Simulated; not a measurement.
B as a substitutional atom in several crystals

Calculated with a plane-wave PAW code (scalar-relativistic, PAW set soft_2), not measured. Atoms are relaxed in small periodic supercells at the host's cell. Distances are those to the atoms of the nearest element, out to 1.25 times the shortest (mean and range); atoms of other elements can lie among them. They are left out where the atom moved off its site or the cell is too small to hold the shell. Moments under 0.05 μB aren't shown.

| host | gap of the host (eV) | method | host atoms | moment on the added atom (μB) | nearest element, host → defect (Å) | notes |
| --- | --- | --- | --- | --- | --- | --- |
| Al2O3 (group 167), on Al | 6.0 | PBEsol | 40 | – | – | a b |
| Al2O3 (group 167), on Al | 5.9 | PBE | 40 | – | – | b |
| HfSiO4 (group 141), on Hf | 5.4 | PBEsol | 36 | – | 8 O: 2.18 (2.11 to 2.25) → 2.15 (2.06 to 2.24) | a c d |
| HfSiO4 (group 141), on Hf | 5.3 | PBE | 36 | – | 8 O: 2.21 (2.14 to 2.28) → 2.18 (2.10 to 2.26) | a c d |
| MgO (group 225), on Mg | 4.6 | PBEsol | 32 | 0.40 | 6 O: 2.11 → 2.08 | a |
| MgO (group 225), on Mg | 4.5 | PBE | 32 | 0.40 | 6 O: 2.13 → 2.11 | a |
| AlN (group 186), on Al | 4.1 | PBEsol | 36 | – | 4 N: 1.89 → 1.68 (1.65 to 1.69) | a |
| AlN (group 186), on Al | 4.0 | PBE | 64 | – | ? | a |

Notes: a, a small atom held on a large site by symmetry is probably on a saddle, so no energy is given; b, atoms moved by 0.8 Å or more, so the name tells the start and not the end, and no energy is given; c, the moment set at the start was not kept; d, the neutral cell holds a carrier in a band of the host.

Task: Fill in the withheld row.

Result: nearest element, host → defect (Å): 4 N: 1.91 → 1.68 (1.66 to 1.69).

Caveats: atoms kept the symmetry of the start, so a distorted state could lie lower; small cells.

Time and hardware: 41 of the runs behind this took 0.63 s to 1.7 min of wall time each (median 6.5 s), on 8 threads of Arm Neoverse V1 or Arm Neoverse V2. For example: PBEsol single point (4 runs, 32 to 40 atoms), 1.4 to 3.4 s each; PBE cell relaxation (5 runs, 2 to 12 atoms), 1.8 to 14 s each; PBE relaxation (6 runs, 32 to 64 atoms), 11 s to 1.7 min each; PBE phonon run (2 runs), 4.7 to 98 s each. The times give a sense of scale, and aren't a controlled comparison. The machines were shared with other jobs. The program was a development build.
